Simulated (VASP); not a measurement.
A run of VASP 6.6.1:

Contents of INCAR:

```
PREC = Accurate
ENCUT = 520
EDIFF = 1E-6
ISMEAR = 0
SIGMA = 0.1
LREAL = False
LASPH = True
NELM = 150
ALGO = Normal
ISIF = 2
LWAVE = False
LCHARG = True
ISPIN = 2
MAGMOM = 7 7 0 0 0 0
LORBIT = 11
LMAXMIX = 6
GGA = PE
LELF = True
LVHAR = True
NBANDS = 46
```

File KPOINTS:

```
regular mesh
0
Gamma
  6 6 2
```

File POSCAR:

```
EuZnSi
1.0
    4.2192350000      0.0000000000      0.0000000000
   -2.1096170000      3.6539650000      0.0000000000
    0.0000000000      0.0000000000      8.6483020000
Eu Zn Si
2 2 2
Direct
    0.0000000000      0.0000000000      0.5000000000
    0.0000000000      0.0000000000      0.0000000000
    0.3333330000      0.6666670000      0.2500000000
    0.6666670000      0.3333330000      0.7500000000
    0.6666670000      0.3333330000      0.2500000000
    0.3333330000      0.6666670000      0.7500000000
```

Potentials or basis: VASP PAW PBE potentials, release 64 (Eu, Zn, Si).

Run with:

```sh
$ cat potpaw_PBE.64/Eu/POTCAR potpaw_PBE.64/Zn/POTCAR potpaw_PBE.64/Si/POTCAR > POTCAR
$ mpirun -np 1 vasp_std > vasp.out
```

Hardware: 1 thread of Intel(R) Xeon(R) Platinum 8488C (Sapphire Rapids) (shared host).

**Question.** Estimate the wall time of this run.

**Answer.** Run time: 9.1 min on 1 thread of Intel(R) Xeon(R) Platinum 8488C (Sapphire Rapids), on a shared host, peak memory 0.37 GiB. Counts: scf iterations 43, k points 14.
